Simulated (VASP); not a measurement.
# GaSe (R3m) in VASP: a series of runs

Runs on GaSe. Level: r2SCAN. Tasks: single point.

Program: VASP 6.6.1. These are calculated values, not measurements. Logs are shortened: lines on timing, memory, paths and dates and some standing lists are left out, and cuts for length are marked.

**1. The crystal as given**

Symmetry: R3m, No. 160, trigonal system. The conventional cell has a = 3.774 Å, b = 3.774 Å, c = 26.114 Å, α = 90.00°, β = 90.00°, γ = 120.00°. Ga (site symmetry 3m) has 1 Ga at 2.44 Å and 3 Se at 2.47 Å as nearest neighbours. Ga (site symmetry 3m) has 1 Ga at 2.44 Å and 3 Se at 2.47 Å as nearest neighbours. Around Se (site symmetry 3m) lie 3 Ga at 2.47 Å. Around Se (site symmetry 3m) lie 3 Ga at 2.47 Å.

Measurements of this composition are mostly on another form, of space group No. 187.

**2. Single point, r2SCAN**

POSCAR

```
GaSe
1.0
    1.8870902652      1.0895120726      8.7046986292
   -1.8870902652      1.0895120726      8.7046986292
    0.0000000000     -2.1790241452      8.7046986292
Ga Se
2 2
Direct
    0.9531865600      0.9531865600      0.9531865600
    0.0464604800      0.0464604800      0.0464604800
    0.2423276300      0.2423276300      0.2423276300
    0.4240253300      0.4240253300      0.4240253300
```

INCAR.step1

```
  PREC = Accurate
  ENCUT = 520
  ISMEAR = 0
  SIGMA = 0.02
  LREAL = False
  LASPH = True
  NELM = 100
  NBANDS = 27
  GGA = PE
  ALGO = Normal
  EDIFF = 1E-4
  LWAVE = True
  LCHARG = False
```

INCAR.step2

```
  PREC = Accurate
  ENCUT = 520
  EDIFF = 1E-6
  ISMEAR = 0
  SIGMA = 0.02
  LREAL = False
  LASPH = True
  NELM = 100
  ALGO = Normal
  ISIF = 2
  LWAVE = False
  LCHARG = False
  METAGGA = R2SCAN
  LMIXTAU = True
  NBANDS = 27
  ISTART = 1
```

KPOINTS

```
regular mesh
0
Gamma
  9 9 9
```

Potentials or basis: VASP PAW PBE potentials, release 64 (Ga_d, Se).

The run is started by

```
$ cat potpaw_PBE.64/Ga_d/POTCAR potpaw_PBE.64/Se/POTCAR > POTCAR
$ cp INCAR.step1 INCAR
$ mpirun -np 1 vasp_std > vasp.out
$ cp INCAR.step2 INCAR
$ mpirun -np 1 vasp_std > vasp.out
```

OUTCAR:

```text
PREC = Accurate
   ENCUT = 520
   EDIFF = 1E-6
   ISMEAR = 0
   LREAL = False
   LASPH = True
   NELM = 100
   ISIF = 2
   METAGGA = R2SCAN
   ISTART = 1

 ion  position               nearest neighbor table
   1  0.953  0.953  0.953-   2 2.44   3 2.47   3 2.47   3 2.47
   2  0.046  0.046  0.046-   1 2.44   4 2.47   4 2.47   4 2.47
   3  0.242  0.242  0.242-   1 2.47   1 2.47   1 2.47
   4  0.424  0.424  0.424-   2 2.47   2 2.47   2 2.47

  LATTYP: Found a trigonal (rhomboedric) cell.
 ALAT       =     8.9732895000
 COS(alpha) =     0.9115471185

  Lattice vectors:

 A1 = (   1.8870902652,   1.0895120726,   8.7046986292)
 A2 = (  -1.8870902652,   1.0895120726,   8.7046986292)
 A3 = (   0.0000000000,  -2.1790241452,   8.7046986292)

Analysis of symmetry for initial positions (statically):
=====================================================================
 Subroutine PRICEL returns:
 Original cell was already a primitive cell.

 Routine SETGRP: Setting up the symmetry group for a
 trigonal (rhombohedral) supercell.

 Subroutine GETGRP returns: Found  6 space group operations
 (whereof  6 operations were pure point group operations)
 out of a pool of 12 trial point group operations.

The static configuration has the point symmetry C_3v.

Analysis of symmetry for dynamics (positions and initial velocities):
=====================================================================
 Subroutine PRICEL returns:
 Original cell was already a primitive cell.

 Routine SETGRP: Setting up the symmetry group for a
 trigonal (rhombohedral) supercell.

 Subroutine GETGRP returns: Found  6 space group operations
 (whereof  6 operations were pure point group operations)
 out of a pool of 12 trial point group operations.

The dynamic configuration has the point symmetry C_3v.

 Subroutine INISYM returns: Found  6 space group operations
 (whereof  6 operations are pure point group operations),
 and found     1 'primitive' translations

----------------------------------------------------------------------------------------

                                     Primitive cell

  volume of cell :     107.3816

  direct lattice vectors                    reciprocal lattice vectors
     1.887090265  1.089512073  8.704698629     0.264958179  0.152973676  0.038293495
    -1.887090265  1.089512073  8.704698629    -0.264958179  0.152973676  0.038293495
     0.000000000 -2.179024145  8.704698629     0.000000000 -0.305947352  0.038293495

  length of vectors
     8.973289500  8.973289500  8.973289500     0.308334516  0.308334516  0.308334516

  position of ions in fractional coordinates (direct lattice)
     0.953186560  0.953186560  0.953186560
     0.046460480  0.046460480  0.046460480
     0.242327630  0.242327630  0.242327630
     0.424025330  0.424025330  0.424025330

  ion indices of the primitive-cell ions
   primitive index   ion index
                 1           1
                 2           2
                 3           3
                 4           4

----------------------------------------------------------------------------------------

 KPOINTS: regular mesh

Automatic generation of k-mesh.
 Grid dimensions read from file:
 generate k-points for:    9    9    9

 Generating k-lattice:

  Cartesian coordinates                     Fractional coordinates (reciprocal lattice)
     0.029439798  0.016997075  0.004254833     0.111111111  0.000000000  0.000000000
    -0.029439798  0.016997075  0.004254833     0.000000000  0.111111111  0.000000000
     0.000000000 -0.033994150  0.004254833     0.000000000  0.000000000  0.111111111

  Length of vectors
     0.034259391  0.034259391  0.034259391

  Shift w.r.t. Gamma in fractional coordinates (k-lattice)
     0.000000000  0.000000000  0.000000000

 Subroutine IBZKPT returns following result:
 ===========================================

 Found     85 irreducible k-points:

 Following reciprocal coordinates:
            Coordinates               Weight
  0.000000  0.000000  0.000000      1.000000
  0.111111  0.000000  0.000000      6.000000
  0.222222  0.000000  0.000000      6.000000
  0.333333  0.000000  0.000000      6.000000
  0.444444  0.000000  0.000000      6.000000
  0.111111  0.111111  0.000000      6.000000
[... 16 lines left out ...]
 -0.333333  0.333333  0.000000      6.000000
  0.444444  0.444444  0.000000      6.000000
 [... further k-points ...]
   k-points           NKPTS =     85   k-points in BZ     NKDIM =     85   number of bands    NBANDS=     27
   number of dos      NEDOS =    301   number of ions     NIONS =      4
   total plane-waves  NPLWV = 343000
   dimension x,y,z NGX =    70 NGY =   70 NGZ =   70
   dimension x,y,z NGXF=   140 NGYF=  140 NGZF=  140
   ions per type =               2   2
   NGX,Y,Z   is equivalent  to a cutoff of  12.97, 12.97, 12.97 a.u.
   NGXF,Y,Z  is equivalent  to a cutoff of  25.94, 25.94, 25.94 a.u.
 SYSTEM =  unknown system
   PREC   = accura    normal or accurate (medium, high low for compatibility)
   ISTART =      1    job   : 0-new  1-cont  2-samecut
   ICHARG =      0    charge: 1-file 2-atom 10-const
   ISPIN  =      1    spin polarized calculation?
   LNONCOLLINEAR =      F non collinear calculations
   LSORBIT =      F    spin-orbit coupling
   LASPH  =      T    aspherical Exc in radial PAW
   ENCUT  =  520.0 eV  38.22 Ry    6.18 a.u.  16.68 16.68 16.68*2*pi/ulx,y,z
   NELM   =    100;   NELMIN=  2; NELMDL=  0     # of ELM steps
   EDIFF  = 0.1E-05   stopping-criterion for ELM
   LREAL  =      F    real-space projection
[... 7 lines left out ...]
   TEBEG  =    0.0;   TEEND  =   0.0 temperature during run
   PSTRESS=    0.0 pullay stress
   NELECT =      38.0000    total number of electrons
   NUPDOWN=      -1.0000    fix difference up-down
   EMIN   =  10.00;   EMAX   =-10.00  energy-range for DOS
   EFERMI =   0.00;   METHOD = LEGACY
   ISMEAR =     0;   SIGMA  =   0.02  broadening in eV -4-tet -1-fermi 0-gaus
   EFERMI_NEDOS =   21; number of points for ismear=-14 and -15
   IALGO  =     38    algorithm
   IMIX   =      4    mixing-type and parameters
     AMIX     =   0.40;   BMIX     =  1.00
     AMIX_MAG =   1.60;   BMIX_MAG =  1.00
  volume/ion in A,a.u.               =      26.85       181.16
  Fermi-wavevector in a.u.,A,eV,Ry     =   1.157958  2.188223 18.243598  1.340867
  Thomas-Fermi vector in A             =   2.294565
   LORBIT       =      0    0 simple, 1 ext, 2 COOP (PROOUT), +10 PAW based schemes
   METAGGA = R2SCAN    functional components
   LHFCALC =     F    Hartree Fock is set to
   AEXX    =    0.0000 exact exchange contribution
   IVDW    =     0    specifies the selected vdW correction
   LEPSILON=     F    determine dielectric tensor
   LRPA    =     F    only Hartree local field effects (RPA)
 non-spin polarized calculation
 Gauss-broadening in eV      SIGMA  =   0.02
  energy-cutoff  :      520.00
  volume of cell :      107.38
 maximum number of plane-waves:      2909
 NGX is ok and might be reduce to    70
   NGX = 33   NGY = 33   NGZ = 33

 number of electron      38.0000005 magnetization

 Free energy of the ion-electron system (eV)
  ---------------------------------------------------
  ext. energy  EPLUGINS =         0.00000000
  ---------------------------------------------------
  free energy    TOTEN  =       -54.25780218 eV

  energy without entropy =      -54.25780218  energy(sigma->0) =      -54.25780218

 E-fermi :   2.0900     XC(G=0):  -9.2814

 val. band max:        2.0029637583   @ k =  -0.4444   0.4444   0.4444
 cond. band min:       3.8465243834   @ k =   0.4444   0.4444   0.4444
 fundamental gap:      1.8435606251
 Fermi energy:         2.0900441625

 k-point     1 :       0.0000    0.0000    0.0000
  band No.  band energies     occupation
      1     -13.2300      2.00000
      2     -13.1000      2.00000
      3     -13.1000      2.00000
      4     -13.0344      2.00000
      5     -13.0344      2.00000
      6     -13.0265      2.00000
[... 19 lines left out ...]
     26       9.2123      0.00000
     27       9.4662      0.00000

 k-point     2 :       0.1111    0.0000    0.0000
  band No.  band energies     occupation
      1     -13.2335      2.00000
      2     -13.1353      2.00000
      3     -13.0981      2.00000
      4     -13.0812      2.00000
      5     -13.0291      2.00000
      6     -13.0288      2.00000
[... 19 lines left out ...]
     26       9.2291      0.00000
     27       9.4899      0.00000

 k-point     3 :       0.2222    0.0000    0.0000
  band No.  band energies     occupation
      1     -13.2586      2.00000
      2     -13.1780      2.00000
      3     -13.1577      2.00000
      4     -13.0950      2.00000
      5     -13.0348      2.00000
      6     -13.0158      2.00000
[... 19 lines left out ...]
     26       9.4090      0.00000
     27       9.9686      0.00000

 k-point     4 :       0.3333    0.0000    0.0000
  band No.  band energies     occupation
      1     -13.3023      2.00000
      2     -13.2159      2.00000
      3     -13.1863      2.00000
      4     -13.0934      2.00000
      5     -13.0416      2.00000
      6     -13.0016      2.00000
[... 19 lines left out ...]
     26       9.9595      0.00000
     27      11.1051      0.00000
[... 516 lines left out ...]
      4     -13.1036      2.00000
      5     -13.0349      2.00000
      6     -13.0022      2.00000
[... 19 lines left out ...]
     26      10.1911      0.00000
     27      10.7980      0.00000

 k-point    23 :      -0.3333    0.3333    0.0000
  band No.  band energies     occupation
      1     -13.3324      2.00000
      2     -13.2572      2.00000
      3     -13.1853      2.00000
      4     -13.1070      2.00000
      5     -13.0300      2.00000
      6     -13.0062      2.00000
[... 19 lines left out ...]
     26      10.3243      0.00000
     27      10.7667      0.00000

 k-point    24 :       0.4444    0.4444    0.0000
  band No.  band energies     occupation
      1     -13.3284      2.00000
      2     -13.2469      2.00000
      3     -13.1857      2.00000
      4     -13.0933      2.00000
      5     -13.0461      2.00000
      6     -12.9920      2.00000
[... 19 lines left out ...]
     26      10.4148      0.00000
     27      11.1244      0.00000

 [... further k-points ...]

------------------------ aborting loop because EDIFF is reached ----------------------------------------

  FORCE on cell =-STRESS in cart. coord.  units (eV):
  Direction    XX          YY          ZZ          XY          YZ          ZX
  --------------------------------------------------------------------------------------
  -------------------------------------------------------------------------------------
  Total       -0.0601402     -0.0601402     -0.0625227      0.0000000     -0.0000000      0.0000000
  in kB       -0.8973162     -0.8973162     -0.9328648      0.0000000     -0.0000000      0.0000000
  external PRESSURE =      -0.9091657 kB  Pullay stress =       0.0000000 kB

 VOLUME and BASIS-vectors are now :
 -----------------------------------------------------------------------------
  energy-cutoff  :      520.00
  volume of cell :      107.38
      direct lattice vectors                 reciprocal lattice vectors
     1.887090265  1.089512073  8.704698629     0.264958179  0.152973676  0.038293495
    -1.887090265  1.089512073  8.704698629    -0.264958179  0.152973676  0.038293495
     0.000000000 -2.179024145  8.704698629     0.000000000 -0.305947352  0.038293495

 POSITION                                       TOTAL-FORCE (eV/Angst)
 -----------------------------------------------------------------------------------
      0.00000      0.00000     24.89161         0.000000     -0.000000     -0.028404
      0.00000      0.00000      1.21327         0.000000      0.000000      0.031807
      0.00000      0.00000      6.32817         0.000000      0.000000     -0.024082
      0.00000      0.00000     11.07304         0.000000      0.000000      0.020679
 -----------------------------------------------------------------------------------
    total drift:                                0.000000      0.000000     -0.009873

  FREE ENERGIE OF THE ION-ELECTRON SYSTEM (eV)
  ---------------------------------------------------
  free  energy   TOTEN  =       -54.2578021753 eV

  energy  without entropy=      -54.2578021753  energy(sigma->0) =      -54.25780218
```

Wall time 36 min (1 thread of Intel Xeon 6975P-C (Granite Rapids), shared host); peak memory 0.91 GiB.

What came out:

- Free energy: -54.2578 eV
- Pressure: -0.1 GPa
- Largest force: 0.032 eV/Å
- Band gap on the k mesh: 1.84 eV, indirect (least direct gap 1.85 eV)

Forces in eV/Å, atoms in the order of the input:
```
Ga   0.000  0.000 -0.028
Ga   0.000  0.000  0.032
Se   0.000  0.000 -0.024
Se   0.000  0.000  0.021
```

Caveat: the PAW data sets were made with another functional, which shifts forces and pressure a little; an odd mesh through Γ misses points on the zone boundary, where band edges often lie.

(Continued in part 2 of 2.)
